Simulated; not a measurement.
# BaAlGeH (P1): convergence with k mesh

Aim: find how far k mesh must go before the results for BaAlGeH settle, at r2SCAN. This setting moves, with any that are tied to it; all else stays.

Everything below comes from runs of the program. Logs are shortened: lines on timing, memory, paths and dates and some standing lists are left out, and cuts for length are marked.

### Step 1. The cell of the first run

The typed cell holds 4 atoms: a = 4.345 Å, b = 4.345 Å, c = 5.216 Å, α = 90.00°, β = 90.00°, γ = 120.00°.

The cell isn't the ideal one: atoms moved at random, drawn with an rms of 0.05 Å.

### Step 2. With k mesh 2 × 2 × 2

Contents of input.yaml:

```yaml
crystal:
  lattice:
    - [4.34484, 0.0, 0.0]
    - [-2.17242, 3.7627418154, 0.0]
    - [0.0, 0.0, 5.21606]
  atoms:
    - { symbol: Ba, position: [-0.009113, -0.015537, 0.000119] }
    - { symbol: Ge, position: [0.329827, 0.655634, 0.450759] }
    - { symbol: Al, position: [0.673798, 0.336208, 0.5383] }
    - { symbol: H, position: [0.666193, 0.332144, 0.877661] }
hamiltonian:
  xc: r2scan
  pseudopotentials: { kind: nc, source: spms }
kpoints:
  mp_grid: { grid: [2, 2, 2] }
scf:
  occupations: { method: gaussian, width: 0.1 }
output:
  forces: true
  stress: true
  eigenvalues: true
```

Potentials or basis: SPMS NC.

The run is started by

```console
dft run input.yaml --threads 2 --pin off --max-ram 5632MiB --backend cpu --events-out ev --progress --plain --runs-dir out
```

Wall time 7.5 s (2 threads of Arm Neoverse V1, shared host); peak memory 0.63 GiB.

What came out:

| Quantity | Value |
| --- | --- |
| Free energy | -3069.5199 eV |
| Pressure | -0.5 GPa |
| Largest force | 0.667 eV/Å |
| Band gap on the k mesh | 0.80 eV, indirect (least direct gap 1.24 eV) |

### Step 3. With k mesh 3 × 3 × 2

input.yaml: that of step 2 with these lines changed.

```diff
@@ -14,3 +14,3 @@
 kpoints:
-  mp_grid: { grid: [2, 2, 2] }
+  mp_grid: { grid: [3, 3, 2] }
 scf:
```

Potentials or basis: SPMS NC.

The run is started by

```console
dft run input.yaml --threads 2 --pin off --max-ram 5632MiB --backend cpu --events-out ev --progress --plain --runs-dir out
```

Wall time 8.8 s (2 threads of Arm Neoverse V1, shared host); peak memory 0.59 GiB.

What came out:

```yaml
Free_energy: -3070.3457 eV
Pressure: -0.4 GPa
Largest_force: 0.495 eV/Å
Band_gap_on_the_k_mesh: 1.17 eV, indirect (least direct gap 1.26 eV)
```

### Step 4. With k mesh 4 × 4 × 3

input.yaml: that of step 3 with these lines changed.

```diff
@@ -14,3 +14,3 @@
 kpoints:
-  mp_grid: { grid: [3, 3, 2] }
+  mp_grid: { grid: [4, 4, 3] }
 scf:
```

The run is started by

```console
dft run input.yaml --threads 2 --pin off --max-ram 5632MiB --backend cpu --events-out ev --progress --plain --runs-dir out
```

Run time: 15 s. Hardware: 2 threads of Arm Neoverse V1, shared host; peak memory 0.62 GiB.

What came out:

```
Free energy            : -3070.5245 eV
Pressure               : -0.3 GPa
Largest force          : 0.498 eV/Å
Band gap on the k mesh : 0.95 eV, indirect (least direct gap 1.39 eV)
```

### Step 5. With k mesh 5 × 5 × 4

input.yaml: that of step 4 with these lines changed.

```diff
@@ -14,3 +14,3 @@
 kpoints:
-  mp_grid: { grid: [4, 4, 3] }
+  mp_grid: { grid: [5, 5, 4] }
 scf:
```

The run is started by

```console
dft run input.yaml --threads 2 --pin off --max-ram 5632MiB --backend cpu --events-out ev --progress --plain --runs-dir out
```

Wall time 25 s (2 threads of Arm Neoverse V1, shared host); peak memory 0.66 GiB.

What came out:

* Free energy: -3070.5684 eV
* Pressure: -0.3 GPa
* Largest force: 0.493 eV/Å
* Band gap on the k mesh: 0.95 eV, indirect (least direct gap 1.27 eV)

### Step 6. With k mesh 6 × 6 × 5

input.yaml: that of step 5 with these lines changed.

```diff
@@ -14,3 +14,3 @@
 kpoints:
-  mp_grid: { grid: [5, 5, 4] }
+  mp_grid: { grid: [6, 6, 5] }
 scf:
```

Potentials or basis: SPMS NC.

The run is started by

```console
dft run input.yaml --threads 2 --pin off --max-ram 5632MiB --backend cpu --events-out ev --progress --plain --runs-dir out
```

It took 40 s on 2 threads of Arm Neoverse V1, shared host; peak memory 0.73 GiB.

Results (log left out):

| Quantity | Value |
| --- | --- |
| Free energy | -3070.5836 eV |
| Pressure | -0.3 GPa |
| Largest force | 0.490 eV/Å |
| Band gap on the k mesh | 0.89 eV, indirect (least direct gap 1.35 eV) |

### Step 7. With k mesh 8 × 8 × 6

input.yaml: that of step 6 with these lines changed.

```diff
@@ -14,3 +14,3 @@
 kpoints:
-  mp_grid: { grid: [6, 6, 5] }
+  mp_grid: { grid: [8, 8, 6] }
 scf:
```

The run is started by

```console
dft run input.yaml --threads 2 --pin off --max-ram 5632MiB --backend cpu --events-out ev --progress --plain --runs-dir out
```

Run time: 79 s. Hardware: 2 threads of Arm Neoverse V1, shared host; peak memory 0.94 GiB.

Results (log left out):

```yaml
Free_energy: -3070.5909 eV
Pressure: -0.3 GPa
Largest_force: 0.490 eV/Å
Band_gap_on_the_k_mesh: 0.86 eV, indirect (least direct gap 1.27 eV)
```

### Step 8. With k mesh 10 × 10 × 7

input.yaml: that of step 7 with these lines changed.

```diff
@@ -14,3 +14,3 @@
 kpoints:
-  mp_grid: { grid: [8, 8, 6] }
+  mp_grid: { grid: [10, 10, 7] }
 scf:
```

The run is started by

```console
dft run input.yaml --threads 2 --pin off --max-ram 5632MiB --backend cpu --events-out ev --progress --plain --runs-dir out
```

Wall time 2.4 min (2 threads of Arm Neoverse V1, shared host); peak memory 1.3 GiB.

The run converged. Its results:

```yaml
Free_energy: -3070.5921 eV
Pressure: -0.3 GPa
Largest_force: 0.490 eV/Å
Band_gap_on_the_k_mesh: 0.88 eV, indirect (least direct gap 1.32 eV)
```

### Step 9. With k mesh 12 × 12 × 9

input.yaml: that of step 8 with these lines changed.

```diff
@@ -14,3 +14,3 @@
 kpoints:
-  mp_grid: { grid: [10, 10, 7] }
+  mp_grid: { grid: [12, 12, 9] }
 scf:
```

Potentials or basis: SPMS NC.

The run is started by

```console
dft run input.yaml --threads 2 --pin off --max-ram 5632MiB --backend cpu --events-out ev --progress --plain --runs-dir out
```

The log of the run:

```text
Warning: hamiltonian.xc reads the kinetic-energy density τ on the library's norm-conserving files, and those of Ba, Ge, Al, H were made for PBE. This build holds files of Ba, Ge, Al, H that were made for r²SCAN, which a deck under this functional can read where it names no table (hamiltonian.pseudopotentials.accuracy or source), types no xc_functional and has no exact exchange, max_exx_coeff or level of output.embedding that keeps them out. To compare such runs, type hamiltonian.pseudopotentials: {kind: paw, frozen_core: stored} on both or, where PAW refuses one, {kind: nc, accuracy: standard}
Warning: RAYON_NUM_THREADS=2 ignored (pool sized by the plan → 2); use --threads N
Engine: dft, aarch64-unknown-linux-gnu
Pseudopotentials: kind: nc
Pseudopotential: Ba, nc, valence charge 10, recommended cutoff 299.325248705868 eV (normal), Ba.nc.paw
Pseudopotential: Ge, nc, valence charge 14, recommended cutoff 680.2846561497 eV (normal), Ge.nc.paw
Pseudopotential: Al, nc, valence charge 3, recommended cutoff 380.959407443832 eV (normal), Al.nc.paw
Pseudopotential: H, nc, valence charge 1, recommended cutoff 816.3415873796399 eV (normal), H.nc.paw
Functional definition: r2SCAN
  parameter k0 = 0.174
  parameter k1 = 0.065
  parameter a1 = 4.9479
  exchange = r2scan_x(k0 = k0, k1 = k1, a1 = a1)
  correlation = r2scan_c
Crystal: 4 atoms, lattice volume = 85.275 Å³
Basis set: ecut = 816.3415873796399 eV, 4519 PW (Γ), exchange–correlation on 180×180×200 points (64 copies of the dense FFT grid, shifted against one another)
Bands: 18, of which v1, the nominal top of the filled ones, is band 14 counted from 1 (13 counted from 0)
Symmetry: 1 space group operations
Space group: P1 (ITA 1), of the structure as read, at distance tolerance 4.4e-5 Å
k-points: 650 of 1296 (time reversal used)
Non-local potential: Ba, projectors of the file, l = 0: 2, l = 1: 2, l = 2: 2, l = 3: 2
Non-local potential: Ge, projectors of the file, l = 0: 2, l = 1: 2, l = 2: 2
Non-local potential: Al, projectors of the file, l = 0: 2, l = 1: 2, l = 2: 2
Non-local potential: H, projectors of the file, l = 0: 2, l = 1: 1
Initial density: superposition of atomic densities (chi_scale 0.1, normalization cell, long waves kept (reshape's long-wave potential 0.00 eV rms))
Initial wavefunctions: pseudopotential atomic-orbital guess
Functional: x = r2scan, c = r2scan; τ floored in thin density (d = 2e-4 eV/Å³)
SCF iter   1: F=—  HF=-3071.441295 eV  |F-HF|=—  |Δ(HF+E_count)|=         —  Δρ=4.90e-2  dr2=3.00e0  dr2_τ=3.45e-1  ethr=3.10e-3  ⟨swp⟩=10.2  Hψ=92662  notcnv=0
preconditioner: auto → Resta (q_TF=auto, 2.266 Å⁻¹)  ε∞=3.2  [insulator: Δε(μ)=0.202 eV  Ē_g=10.788 eV  σ=0.100 eV  W_gap=0.83  n_scr=20 (ndim 8)  ℏωp=16.1 eV  f_vac=0.000  D(μ)=0.02/eV (n_scr^D=0)  ε∞_Penn≈3.2]
SCF iter   2: F=—  HF=-3070.688441 eV  |F-HF|=—  |Δ(HF+E_count)|=   7.53e-1  Δρ=2.25e-2  dr2=5.25e-1  dr2_τ=1.28e-1  ethr=3.10e-3  ⟨swp⟩=3.2  Hψ=29806  notcnv=0
SCF iter   3: F=—  HF=-3070.583443 eV  |F-HF|=—  |Δ(HF+E_count)|=   1.05e-1  Δρ=5.61e-3  dr2=2.83e-2  dr2_τ=4.55e-3  ethr=1.88e-3  ⟨swp⟩=4.1  Hψ=28441  notcnv=0
SCF iter   4: F=—  HF=-3070.591847 eV  |F-HF|=—  |Δ(HF+E_count)|=   8.40e-3  Δρ=1.00e-3  dr2=1.20e-3  dr2_τ=1.33e-4  ethr=1.01e-4  ⟨swp⟩=2.0  Hψ=18554  notcnv=0
SCF iter   5: F=—  HF=-3070.592353 eV  |F-HF|=—  |Δ(HF+E_count)|=   5.06e-4  Δρ=1.66e-4  dr2=2.38e-5  dr2_τ=1.73e-5  ethr=4.29e-6  ⟨swp⟩=2.0  Hψ=15033  notcnv=0
SCF iter   6: F=—  HF=-3070.592342 eV  |F-HF|=—  |Δ(HF+E_count)|=   1.14e-5  Δρ=4.17e-5  dr2=1.23e-6  dr2_τ=1.56e-6  ethr=8.50e-8  ⟨swp⟩=2.6  Hψ=22870  notcnv=0
SCF iter   7: F=—  HF=-3070.592342 eV  |F-HF|=—  |Δ(HF+E_count)|=   7.32e-7  Δρ=1.53e-5  dr2=1.58e-7  dr2_τ=1.78e-7  ethr=3.57e-10  ⟨swp⟩=12.3  Hψ=88376  notcnv=0
SCF iter   8: F=-3070.592342 eV  HF=-3070.592342 eV  |F-HF|=1.45e-9  |Δ(HF+E_count)|=   1.50e-8  Δρ=3.33e-6  dr2=8.23e-9  dr2_τ=1.17e-8  ethr=3.57e-10  ⟨swp⟩=5.5  Hψ=48528  notcnv=0
SCF 1 converged in 8 iterations: F = -3070.592342 eV  dr2 = 8.23e-9
SCF converged after 8 iterations
Free energy (F): -3070.592342 eV
Harris-Foulkes:  -3070.592342 eV  (|F-HF|=1.45e-9)
Internal energy: -3070.592342 eV  (E = F + TS)
E sigma→0 (E₀):  -3070.592342 eV
Fermi energy:    8.504913 eV
--- Per-component energies (eV) ---
  E_band       = -179.628866
  E_kinetic    = 1563.099142
  E_local      = -2260.773805  (includes V_loc(G=0)·N_el)
  E_nonlocal   = -533.001597
  E_hartree    = 803.928628
  E_xc         = -737.081247
  E_vxc        = -604.570117  (∫ρ·V_xc dr)
  E_vtau       = 47.760097  (kinetic-family band-sum trace: ∫τ·v_τ [+ j·A + Jᵃ·Aᵃ] dr)
  E_ewald      = -1906.763463
  E_smearing   = -0.000000  (= −TS)
  E_closure    = -0.000000  (closes the sum)
  Σ components = -3070.592342   (vs F -3070.592342, Δ=0.00e0)
--- Forces (eV/Å), atoms counted from 1 ---
  atom   1  Ba     0.05584299     0.19961640     0.00753637
  atom   2  Ge     0.09208371     0.32439836    -0.00260742
  atom   3  Al    -0.15533669    -0.40902515     0.21959923
  atom   4  H      0.00735128    -0.11520413    -0.22462672
  max |Σ_I F_I| component: 2.15e-4 eV/Å
--- Stress (GPa, compression-positive) ---
       -0.388941      -0.040543      -0.008213
       -0.040543      -0.158538      -0.080615
       -0.008213      -0.080615      -0.214305
  P = ⅓ Tr σ = -0.2539 GPa (-2.539 kbar)
--- Band table (eV; the first three rows and the last of 650) ---
  k-point 0: bands = ["-20.4322", "-15.0752", "-15.0728", "-14.9788", "-14.9681", "-14.9537", "-5.1950", "-4.8367", "-4.8282", "-1.8181", "3.4583", "7.1955", "7.4985", "7.7284", "9.2683", "11.5202", "11.6600", "12.6981"]
  k-point 1: bands = ["-20.4318", "-15.0752", "-15.0728", "-14.9789", "-14.9681", "-14.9537", "-5.2332", "-4.8358", "-4.8273", "-1.7287", "3.3521", "7.2678", "7.5292", "7.7633", "9.3058", "11.2214", "11.3712", "12.3412"]
  k-point 2: bands = ["-20.4309", "-15.0752", "-15.0727", "-14.9789", "-14.9681", "-14.9536", "-5.3241", "-4.8333", "-4.8248", "-1.4984", "3.0810", "7.4621", "7.6120", "7.8583", "9.3918", "10.7576", "10.9195", "11.7961"]
  k-point 649: bands = ["-20.3836", "-15.0746", "-15.0696", "-14.9797", "-14.9688", "-14.9508", "-5.4669", "-5.1613", "-4.9435", "-0.3919", "2.3418", "4.5432", "6.4023", "7.2236", "9.8701", "12.0318", "12.4312", "13.5697"]
```

It took 4.3 min on 2 threads of Arm Neoverse V1, shared host; peak memory 1.9 GiB.

Results:

```
Free energy            : -3070.5923 eV
Pressure               : -0.3 GPa
Largest force          : 0.490 eV/Å
Band gap on the k mesh : 0.87 eV, indirect (least direct gap 1.30 eV)
```

### Step 10. Summary

| k mesh | energy less the tightest run, at zero smearing (meV/atom) | pressure (GPa) | largest force (eV/Å) | gap on the mesh (eV) | SCF cycles | CPU time (s) | peak memory (GiB) |
| --- | --- | --- | --- | --- | --- | --- | --- |
| 2 × 2 × 2 | 268.11 | -0.52 | 0.667 | 0.796 | 8 | 15 | 0.63 |
| 3 × 3 × 2 | 61.65 | -0.44 | 0.495 | 1.173 | 8 | 17 | 0.59 |
| 4 × 4 × 3 | 16.97 | -0.34 | 0.498 | 0.951 | 8 | 30 | 0.62 |
| 5 × 5 × 4 | 5.97 | -0.31 | 0.493 | 0.950 | 8 | 50 | 0.66 |
| 6 × 6 × 5 | 2.18 | -0.28 | 0.490 | 0.895 | 8 | 80 | 0.73 |
| 8 × 8 × 6 | 0.37 | -0.26 | 0.490 | 0.855 | 8 | 160 | 0.94 |
| 10 × 10 × 7 | 0.06 | -0.26 | 0.490 | 0.877 | 8 | 280 | 1.3 |
| 12 × 12 × 9 | 0.00 | -0.25 | 0.490 | 0.869 | 8 | 510 | 1.9 |

Against the tightest run, the energy stays within 1 meV/atom from 8 × 8 × 6 on; the pressure stays within 0.1 GPa from 4 × 4 × 3 on; the largest force stays within 0.005 eV/Å from 5 × 5 × 4 on; the gap on the mesh stays within 0.01 eV from 10 × 10 × 7 on. Meshes of other sizes hit other points, so gaps and Fermi surfaces needn't settle smoothly. The tightest run that finished is the yardstick and may itself not be fully converged.

Caveats: the meta-GGA runs on potentials made for a GGA; odd divisions of the mesh miss points on the zone boundary, where band edges often lie, so the gap on the mesh can be too wide; the potentials were made for another functional, which shifts forces and pressure; spin-orbit coupling is left out, which moves the levels of the heavy elements.
